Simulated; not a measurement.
**Polymorphs of Ti6O**

Theory: DFT PBE, scalar-relativistic, plane waves, PAW. All cells share a 420 eV cutoff and Γ-centred k meshes spaced at most 0.3 Å⁻¹ (0.19 for metals, 2π included).

All energies are static (0 K, no zero-point motion). The comparison covers the computed candidates alone. For metals, differences of a few meV/atom aren't resolved. No run is spin-polarised.

```
#                   started from      space group  atoms  V (Å³/atom)  ΔE (meV/atom)  gap on mesh (eV)
1                  database cell  P-31c (No. 163)     14         15.4              0              0.00
2                  database cell  P-31m (No. 162)      7         15.4             12              0.00
3  sites of a reported CaB6 cell  Pm-3m (No. 221)      7         28.1           3295              0.00
```

The lowest structure: Space group P-31c (No. 163), trigonal, a = 5.115 Å, c = 9.488 Å. Ti has 1 O at 2.09 Å; O has 6 Ti at 2.09 Å. Its energy against the elements is -0.82 eV/atom. The zero of energy is the lowest elemental structures computed at the same level (O₂ as a molecule); no fitted shifts are applied.

Space group P-31c (No. 163). a = 5.115 Å, b = 5.115 Å, c = 9.488 Å, α = 90.00°, β = 90.00°, γ = 120.00°
| atom | site | symmetry | x | y | z |
| --- | --- | --- | --- | --- | --- |
| Ti | 12i | 1 | 0.6682 | 0.0044 | 0.1191 |
| O | 2d | 3.2 | 0.3333 | 0.6667 | 0.7500 |

The second: Space group P-31m (No. 162), trigonal, a = 5.114 Å, c = 4.749 Å. Around Ti lie 1 O at 2.10 Å; around O lie 6 Ti at 2.10 Å.

Timing: 8 of the runs behind this (inputs of 2 to 14 atoms) took 5.6 s to 6.4 min of wall time each (median 88 s), on 1 to 4 threads of various Arm Neoverse and Intel Xeon processors (where recorded). Among them: PBE relaxation (2 atoms), 87 s on one thread; PBE cell relaxation (5 runs, 3 to 14 atoms), 50 s to 6.4 min each on 1 to 2 threads. The times give a sense of scale, and aren't a controlled comparison. Some hosts were shared, so the times are rough. The program was a development build.
